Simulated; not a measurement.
Crystal: ReSe2.

```
CELL_PARAMETERS angstrom
6.60650 0.00000 0.00000
-3.25054 5.88107 0.00000
-1.73319 -1.20207 6.38798
ATOMIC_POSITIONS crystal
Re 0.25260 0.69730 0.50570
Re 0.74740 0.30270 0.49430
Re 0.69620 0.69800 0.50630
Re 0.30380 0.30200 0.49370
Se 0.01070 0.87790 0.29110
Se 0.98930 0.12210 0.70890
Se 0.01700 0.63800 0.77800
Se 0.98300 0.36200 0.22200
Se 0.51250 0.64000 0.77720
Se 0.48750 0.36000 0.22280
Se 0.51070 0.87790 0.29110
Se 0.48930 0.12210 0.70890
```

- Program: an electronic-structure code
- Task: relaxation of cell and atoms
- Functional: RPBE
- Dispersion: D3(BJ)
- Potentials or basis: built-in PAW
- Cutoff: 420 eV (not typed: the program's choice for these potentials)
- k mesh: 5 × 5 × 4
- Occupations: fermi-dirac, width 0.05 eV
- Spin: no spin polarisation

At the start: volume 20.68 Å³/atom.

Q: How do energy, volume and symmetry change on relaxing?

A: It ends after 19 steps and the volume is 16.40 Å³/atom (-20.7 %); space group P-1 (No. 2, to 0.05 Å).

The path:
| step | energy change (eV) | largest force (eV/Å) | volume (Å³) |
| --- | --- | --- | --- |
| 1 | 0.0000 | 2.6273 | 248.19 |
| 2 | -2.1833 | 1.3688 | 224.89 |
| 3 | -2.9308 | 0.6938 | 209.30 |
| 4 | -3.1035 | 0.3216 | 199.36 |
| 5 | -3.1308 | 0.3094 | 201.65 |
| 6 | -3.1446 | 0.1329 | 203.28 |
| 7 | -3.1545 | 0.1159 | 202.86 |
| 8 | -3.1562 | 0.0551 | 202.79 |
| 9 | -3.1572 | 0.0505 | 202.83 |
| 10 | -3.1657 | 0.0875 | 203.05 |
| 11 | -3.2023 | 0.5110 | 202.05 |
| 12 | -3.3354 | 0.2364 | 199.05 |
| 13 | -3.3975 | 0.3567 | 197.53 |
| 14 | -3.4104 | 0.0430 | 196.95 |
| 15 | -3.4109 | 0.0187 | 196.91 |
| 16 | -3.4110 | 0.0046 | 196.90 |
| 17 | -3.4011 | 0.0046 | 196.90 |
| 18 | -3.4011 | 0.0010 | 196.85 |
| 19 | -3.4011 | 0.0010 | 196.85 |

Final structure:
```cif
data_structure
_symmetry_space_group_name_H-M 'P 1'
_symmetry_Int_Tables_number 1
_cell_length_a 6.3918
_cell_length_b 6.5594
_cell_length_c 6.2797
_cell_angle_alpha 104.831
_cell_angle_beta 104.161
_cell_angle_gamma 120.177
_cell_volume 196.85
loop_
_atom_site_label
_atom_site_type_symbol
_atom_site_fract_x
_atom_site_fract_y
_atom_site_fract_z
_atom_site_occupancy
Re1 Re 0.25771 0.69026 0.52169 1
Re2 Re 0.74229 0.30974 0.47831 1
Re3 Re 0.70491 0.71837 0.50979 1
Re4 Re 0.29509 0.28163 0.49021 1
Se1 Se 0.97926 0.78834 0.27698 1
Se2 Se 0.02074 0.21166 0.72302 1
Se3 Se 0.06805 0.75084 0.81095 1
Se4 Se 0.93195 0.24916 0.18905 1
Se5 Se 0.58053 0.70920 0.84765 1
Se6 Se 0.41947 0.29080 0.15235 1
Se7 Se 0.45105 0.81228 0.24474 1
Se8 Se 0.54895 0.18772 0.75526 1
```

Caveat: the volume moved by over 15 %; the plane-wave basis is chosen anew once the cell has moved, so the energies of steps on either side of that aren't comparable; the volume moved by -21 % from the deposited cell, more than functionals usually miss; the PAW data sets come from PBE, with cores solved anew for the run's functional, which leaves a small shift of forces and pressure.

The RPBE+D3(BJ) cell relaxation behind this (12 atoms in its input) took 15 min of wall time on 2 threads of Arm Neoverse V1, with a peak memory of 1.3 GiB. The command was `dft run input.yaml --threads 2 --pin off --max-ram 5120MiB --backend cpu --events-out ev --progress --plain --runs-dir out`. The host was shared, so the time is rough. The program was a development build.
